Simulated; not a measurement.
TiAu: do energies and stresses tell the same story?

Method: DFT PBEsol, scalar-relativistic, plane waves, PAW.

Settings: cutoff 420 eV, Γ-centred mesh 14×14×14 on the computed 2-atom cell, Gaussian smearing of 0.10 eV; no spin polarisation.

Relaxed cell: Pm-3m, a = 3.218 Å, b = 3.218 Å, c = 3.218 Å, α = 90.00°, β = 90.00°, γ = 90.00°, 2 atoms in the primitive cell. Whether it is the stable form of this composition wasn't checked.

Energies at zero smearing and pressures from the stress tensor, at volumes with shape and atoms relaxed:
```
V (Å³/atom) E − E(first) (meV/atom) P (GPa)
     15.660                     0.00    11.43
     16.160                   -25.59     5.23
     16.659                   -33.34     0.00
     17.159                   -26.07    -4.41
     17.659                    -6.16    -8.12
```

Problem. Check P = −dE/dV between neighbouring volumes, and get the bulk modulus from the pressures alone.

Solution. With 1 eV/Å³ = 160.2 GPa:
```tsv
middle V (Å³/atom)	−ΔE/ΔV (GPa)	mean P (GPa)
15.910	8.203	8.333
16.410	2.486	2.615
16.909	-2.332	-2.206
17.409	-6.384	-6.264
```

The two differ by 0.13 GPa at most. The mean of two end pressures misses the average over a step by about ΔV² P″/12, up to 0.09 GPa here; with that taken off 0.07 GPa remains. The stress is the derivative of the free energy, not of the energy at zero smearing, and with free energies 0.00 GPa remains. Around V = 16.659 Å³/atom, the two neighbours give B = −V ΔP/ΔV = 16.659 × 9.64 / 1.000 = 160.7 GPa, against B0 = 160.4 GPa from the Birch–Murnaghan fit of the energies.

Spin–orbit coupling is left out, which can shift energies with elements as heavy as these. Spin polarisation was left out, and a magnetic state may lie lower.

Wall-clock times with 2 atoms in the input, where recorded: PBEsol single point (5 runs), 3.6 to 21 s each on one thread of Arm Neoverse V1; PBEsol cell relaxation, 21 s on one thread of Arm Neoverse V2. Launch command of the longest: `dft run input.yaml --threads 1 --pin off --max-ram 3072MiB --backend cpu --events-out ev --progress --plain --runs-dir out`. Each time covers all that its run computed. The hosts were shared, so the times are rough. The program was a development build.
